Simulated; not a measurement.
Write the native input for the program that does the following.

| Quantity | Value |
| --- | --- |
| Task | single point |
| Functional | r2SCAN50 |
| Potentials or basis | built-in PAW |
| Cutoff | 500 eV (not typed: the program's choice for these potentials) |
| k mesh | 6 × 6 × 6 |
| Occupations | fermi-dirac, width 0.05 eV |
| Spin | no spin polarisation |

Crystal: Si.

```
CELL_PARAMETERS angstrom
2.62054 0.00000 0.00000
-1.31027 2.26946 0.00000
0.00000 0.00000 2.46635
ATOMIC_POSITIONS crystal
Si 0.00000 0.00000 0.00000
```

This isn't the form of Si at room conditions, which is diamond.

These files were run (other wordings do the same):

input

```
crystal:
  lattice:
    - [2.6205428149, 0.0, 0.0]
    - [-1.3102714075, 2.2694566494, 0.0]
    - [0.0, 0.0, 2.46635439]
  atoms:
    - { symbol: Si, position: [0.0, 0.0, 0.0] }
hamiltonian:
  xc: r2scan50
  pseudopotentials: { kind: paw }
kpoints:
  mp_grid: { grid: [6, 6, 6] }
scf:
  occupations: { method: fermi_dirac, width: 0.05 }
output:
  forces: true
  stress: true
  eigenvalues: true
```

It gave:

The pressure is 0.8 GPa.

Caveat: the k mesh is coarse (spacing up to 0.46 Å⁻¹), so the values aren't converged, least of all with exact exchange; the PAW data sets come from PBE, with cores solved anew for the run's functional, which leaves a small shift of forces and pressure; the thresholds are loose for stress.

Run time: 8.4 s on 1 × NVIDIA H100 80GB HBM3 with 2 threads of AMD EPYC 7R13 Processor (Zen 3), with other jobs on the host, peak memory 1.4 GiB.
